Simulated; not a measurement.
## Computed properties of IF7 (Aea2)

All numbers come from an electronic-structure code. Calculated for a static, non-magnetic cell.

The cell is IF7 (Aea2) from a database structure; cell and atoms were relaxed with r2SCAN+rVV10. The symmetry is Aea2 (No. 41, orthorhombic); a = 8.795 Å, b = 8.452 Å, c = 5.930 Å in the conventional setting, 13.77 Å³ an atom. I is surrounded by 7 F at 1.82–1.88 Å; F is surrounded by 1 I at 1.87 Å; F is surrounded by 1 I at 1.88 Å; F is surrounded by 1 I at 1.82 Å.

```cif
data_structure
_symmetry_space_group_name_H-M 'P 1'
_symmetry_Int_Tables_number 1
_cell_length_a 8.7945
_cell_length_b 5.1623
_cell_length_c 5.1623
_cell_angle_alpha 109.891
_cell_angle_beta 90.000
_cell_angle_gamma 90.000
_cell_volume 220.39
loop_
_atom_site_label
_atom_site_type_symbol
_atom_site_fract_x
_atom_site_fract_y
_atom_site_fract_z
_atom_site_occupancy
I1 I 0.00000 0.36719 0.36719 1
I2 I 0.50000 0.86719 0.86719 1
F1 F 0.10432 0.09401 0.45907 1
F2 F 0.60047 0.20224 0.04228 1
F3 F 0.89953 0.70224 0.54228 1
F4 F 0.66764 0.72937 0.98210 1
F5 F 0.33236 0.98210 0.72937 1
F6 F 0.16764 0.48210 0.22937 1
F7 F 0.83236 0.22937 0.48210 1
F8 F 0.60432 0.95907 0.59401 1
F9 F 0.00000 0.05194 0.05194 1
F10 F 0.10047 0.54228 0.70224 1
F11 F 0.50000 0.55194 0.55194 1
F12 F 0.39568 0.59401 0.95907 1
F13 F 0.89568 0.45907 0.09401 1
F14 F 0.39953 0.04228 0.20224 1
```

Relaxed lattice by functional, symmetry kept:
```csv
functional,k mesh,a (Å),b (Å),c (Å),volume (Å³/atom)
PBE-D3(BJ),2×4×4,9.223,8.853,6.264,15.98
r2SCAN+rVV10,4×4×4,8.795,8.452,5.930,13.77
```

Band edges at fixed r2SCAN+rVV10 geometry:
```tsv
level	k mesh	gap (eV)	kind	edges	least direct gap (eV)
PBE+SOC	4×6×6	2.03	indirect	(0.479, -0.104, -0.354) → Γ	2.12
r2SCAN	4×6×6	2.69	indirect	(0.479, -0.104, -0.354) → Γ	2.77
HSE06	2×4×4	4.24	indirect	(0.479, -0.104, -0.354) → Γ	4.33
PBE0	2×4×4	5.02	indirect	(0.479, -0.104, -0.354) → Γ	5.12
```
Wave cutoffs: 420 eV, 500 eV (r2SCAN).
Points off the special ones are mesh points or PBE's searched band edges, reused at the other levels. PBE's own run along the path (2.02 eV) came before the search for the edges and missed one, so it isn't listed.

With HSE06 the valence top lies at k = (0.479, -0.104, -0.354) and the conduction bottom at Γ, 4.24 eV higher; the smallest vertical gap, at Γ, is 4.33 eV.

Among these functionals the gap stays indirect.

Only the levels marked +SOC include spin-orbit coupling.

Coordinates of k points refer to the reciprocal vectors of the primitive cell of the runs.

The meshes of the hybrids are coarse, so their gaps aren't converged to the digits shown.

Time and hardware: 7 timed runs behind this (inputs of 16 atoms) took 10 s to 2.4 min of wall time each (median 78 s), on one NVIDIA H100 GPU, with one thread of AMD EPYC 7R13 (Zen 3). Among them: r2SCAN single point, 10 s; r2SCAN+rVV10 relaxation, 71 s; PBE band structure, 78 s; PBE-D3(BJ) relaxation, 87 s; PBE0 single point, 2.1 min; HSE06 single point, 2.4 min. The times give a sense of scale, and aren't a controlled comparison. The hosts were shared, and the program was a development build.
